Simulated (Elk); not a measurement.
TbS (Fm-3m): spin–orbit coupling with moments along z; Kerr spectrum broadened by 0.4 eV

Level of theory: Elk 11.2.3 with local patches, DFT, PBE, all-electron APW+lo, Dirac cores, scalar-relativistic bands with second-variational spin-orbit coupling.

Command: `OMP_NUM_THREADS=2 elk`

```
tasks
  0
  15

xctype
  20

rgkmax
  7.5

gmaxvr
  14.0

lmaxapw
  9

lmaxo
  7

lmaxi
  2

nrmtscf
  1.5

nempty
  14

epspot
  1e-06

epsengy
  1e-05

maxscl
  160

lradstp
  4

swidth
  0.0011025

reducebf
  0.5

spinpol
  .true.

cmagz
  .true.

spinorb
  .true.

sppath
  './'

avec
  0.00000000000 5.21186465172 5.21186465172
  5.21186465172 0.00000000000 5.21186465172
  5.21186465172 5.21186465172 0.00000000000

atoms
  2
  'Tb.in'
  1
  0.000000000000 0.000000000000 0.000000000000   0.00000 0.00000 -0.50000
  'S.in'
  1
  0.500000000000 0.500000000000 0.500000000000   0.00000 0.00000 0.00000

ngridk
  8 8 8

wplot
  90 100 1
  0 0.33
```

Muffin-tin radii in the species files: Tb 2.69, S 2.11 bohr, with local orbitals added for S d. Elk works in atomic units; in this build a moment starts against its seed field.

Run 2 in the same folder changes elk.in so:

```diff
 tasks
-  0
+  1
   15
+  120
 
 epspot
-  1e-06
+  0.0001
 
 epsengy
-  1e-05
+  0.001
 
 maxscl
-  160
+  25
 
 ngridk
-  8 8 8
+  12 12 12
```

Run 3 in the same folder changes elk.in so:

```diff
 tasks
-  1
-  15
-  120
+  122
 
 swidth
-  0.0011025
+  0.0147
 
 spinorb
+  .true.
+
+intraband
   .true.
```

LSJ.OUT:

```
Expectation values are computed only over the muffin-tin

Species : 1 (Tb)
 atom : 1
  L :   0.1724569942E-16  0.2152158296E-17   2.058989597    
  S :  -0.8817789112E-19  0.2479519292E-16   2.781992364    
  J :   0.1715752153E-16  0.2694735122E-16   4.840981961    

Species : 2 (S)
 atom : 1
  L :  -0.5641317177E-18  0.6148999027E-18 -0.2407829399E-02
  S :  -0.3187213334E-20 -0.1046955603E-18 -0.1188271377E-01
  J :  -0.5673189310E-18  0.5102043424E-18 -0.1429054316E-01
```

PLASMA_11.OUT:

```
  0.1528779574     : plasma frequency
```

INFO.OUT of the last self-consistent run, last loops:

```


┌─────────────────┐
│ Loop number : 7 │
└─────────────────┘

Energies :
 Fermi                       :     0.34289600019668
 sum of occupied eigenvalues :     -7424.8416210899
 electron kinetic            :      13218.171743690
 core electron kinetic       :      12960.224643768
 Coulomb                     :     -25053.470179196
 Coulomb potential           :     -20273.201134686
 nuclear-nuclear             :     -1094.2058590733
 electron-nuclear            :     -27664.871261398
 Hartree                     :      3705.6069412752
 Madelung                    :     -14916.869611853
 xc potential                :     -369.37638216728
 xc effective B-field        :    -0.43584209701885
 external B-field            :      0.0000000000000
 exchange                    :     -278.79060239726
 correlation                 :     -4.3863685508458
 electron entropic           :    -0.12863501647812E-02
 total energy                :     -12118.476692804
 (external B-field energy excluded from total)

Density of states at Fermi energy :    344.5853353
 (states/Hartree/unit cell)

Estimated indirect band gap :   0.6176291519E-05
 from k-point 140 to k-point 79
Estimated direct band gap   :   0.4970312636E-03
 at k-point 50

Charges :
 core                        :    56.00000000
 valence                     :    25.00000000
 interstitial                :    3.607751413
 muffin-tins (core leakage)
  species : 1 (Tb)
   atom 1                    :    63.02763902     (  0.1383537968E-04)
  species : 2 (S)
   atom 1                    :    14.36460956     (  0.1280995267E-03)
 total in muffin-tins        :    77.39224859
 total calculated charge     :    80.99918084
 total charge                :    81.00000000
 error                       :   0.8191616846E-03

Moments :
 interstitial                :  -0.5598318812E-01
 muffin-tins
  species : 1 (Tb)
   atom 1                    :    5.564100047
  species : 2 (S)
   atom 1                    :  -0.2379915998E-01
 total in muffin-tins        :    5.540300887
 total moment                :    5.484317699

RMS change in Kohn-Sham potential (target) :   0.8819899830E-04 (  0.1000000000E-03)
Absolute change in total energy (target)   :   0.2649466787E-03 (  0.1000000000E-02)

Convergence targets achieved

┌─────────────────┐
│ Loop number : 8 │
└─────────────────┘

Energies :
 Fermi                       :     0.34288840230695
 sum of occupied eigenvalues :     -7424.8419173173
 electron kinetic            :      13218.173292919
 core electron kinetic       :      12960.224609563
 Coulomb                     :     -25053.471831661
 Coulomb potential           :     -20273.198255576
 nuclear-nuclear             :     -1094.2058590733
 electron-nuclear            :     -27664.877443494
 Hartree                     :      3705.6114709055
 Madelung                    :     -14916.872703874
 xc potential                :     -369.38111141387
 xc effective B-field        :    -0.43583599269589
 external B-field            :      0.0000000000000
 exchange                    :     -278.79072712562
 correlation                 :     -4.3863695541126
 electron entropic           :    -0.12868761905538E-02
 total energy                :     -12118.476922299
 (external B-field energy excluded from total)

Density of states at Fermi energy :    344.7848031
 (states/Hartree/unit cell)

Estimated indirect band gap :   0.1292955824E-04
 from k-point 169 to k-point 79
Estimated direct band gap   :   0.4823904280E-03
 at k-point 50

Charges :
 core                        :    56.00000000
 valence                     :    25.00000000
 interstitial                :    3.607705079
 muffin-tins (core leakage)
  species : 1 (Tb)
   atom 1                    :    63.02769598     (  0.1383542479E-04)
  species : 2 (S)
   atom 1                    :    14.36459894     (  0.1280994243E-03)
 total in muffin-tins        :    77.39229492
 total calculated charge     :    80.99918071
 total charge                :    81.00000000
 error                       :   0.8192918749E-03

Moments :
 interstitial                :  -0.5602298391E-01
 muffin-tins
  species : 1 (Tb)
   atom 1                    :    5.563962987
  species : 2 (S)
   atom 1                    :  -0.2377845235E-01
 total in muffin-tins        :    5.540184535
 total moment                :    5.484161551

┌──────────────────────────────┐
│ Self-consistent loop stopped │
└──────────────────────────────┘

Warning : core states of species 2 leak from the muffin-tin :   0.1280994243E-03

Wrote STATE.OUT
```

Site moments (μB): Tb1 5.56, S2 -0.02. Cell moment 5.48 μB.

Elk makes no search for lower states. An unnamed-code run of the same cell ends with similar spin moments, but no second code checked the orbital moments or the optical spectrum, which moves with the basis, the empty states and the mesh. Without U a semilocal functional puts the f levels too near the Fermi level, which can change moments and the order of magnetic states; site and cell moments are spin moments. With open f shells a run can end in a state that isn't the lowest. Elk adds the coupling by second variation, which makes splittings of heavy p states low. The state reached may lie above the lowest one, so it isn't offered as the ground state. These are results for the start and cell typed. The real compound can order otherwise, in a larger cell, or not at all, since semilocal functionals at zero temperature often overstate magnetism.

It took 5.7 min on 2 threads of AMD EPYC 9R14 (Zen 4), on a shared host, peak memory 0.32 GiB.
